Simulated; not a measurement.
# A run on Ga2AsP that went wrong

Someone meant to compute Ga2AsP with r2SCAN, plane waves and PAW and wrote this input.

```yaml
crystal:
  lattice:
    - [1.965109438, 1.134556463, 6.4172648725]
    - [-1.965109438, 1.134556463, 6.4172648725]
    - [0.0, -2.2691129261, 6.4172648725]
  atoms:
    - { symbol: Ga, position: [0.9975557, 0.9975557, 0.9975557] }
    - { symbol: Ga, position: [0.50249104, 0.50249104, 0.50249104] }
    - { symbol: P, position: [0.62501978, 0.62501978, 0.62501978] }
    - { symbol: As, position: [0.12493347, 0.12493347, 0.12493347] }
basis:
  ecutwfc: 500
kpoints:
  mp_grid: { grid: [12, 12, 12] }
hamiltonian:
  xc: r2scan
scf:
  occupations: { method: gaussian, width: 0.02 }
  smearing: 0.1
output:
  forces: true
  stress: true
  eigenvalues: true
```

Command:

```bash
dft run input.yaml --threads 1 --pin off --max-ram 2560MiB --backend cpu --events-out ev --progress --plain --runs-dir out
```

Output, shortened:

```text
Error: YAML parse error: error: line 19 column 3: unknown field `smearing`, expected one of max_iter, algorithm, n_extra_bands, self_checks, convergence, lower_state_search, omitted_lower_state_checks, lower_solution_reach, mixing, occupations, eigensolver, initial_density, exx
  --> <input>:19:3
   |
17 | scf:
18 |   occupations: { method: gaussian, width: 0.02 }
19 |   smearing: 0.1
   |   ^ unknown field `smearing`, expected one of max_iter, algorithm, n_extra_bands, self_checks, convergence, lower_state_search, omitted_lower_state_checks, lower_solution_reach, mixing, occupations, eigensolver, initial_density, exx
20 | output:
21 |   forces: true
   |
```

Task: What is the cause?
A. Lattice vectors in bohr read as angstrom
B. Starting moments far too small
C. An unconverged density accepted at the iteration limit
D. A key that the program doesn't know
E. A Hubbard U on a shell that the atom lacks

Result: D. The parser takes only the keys that it knows. The cure is the key removed, its setting being given under the right name.

The change to the input:

```diff
 scf:
-  smearing: 0.1
```

With the mended input the run converges and gives a pressure of 0.02 GPa, a largest force of 0.017 eV/Å, a gap on the mesh of 1.46 eV.

The mended run took 2.2 min on 1 thread of AMD EPYC 7R43 64-Core Processor (Zen 3) (shared host), peak memory 0.89 GiB.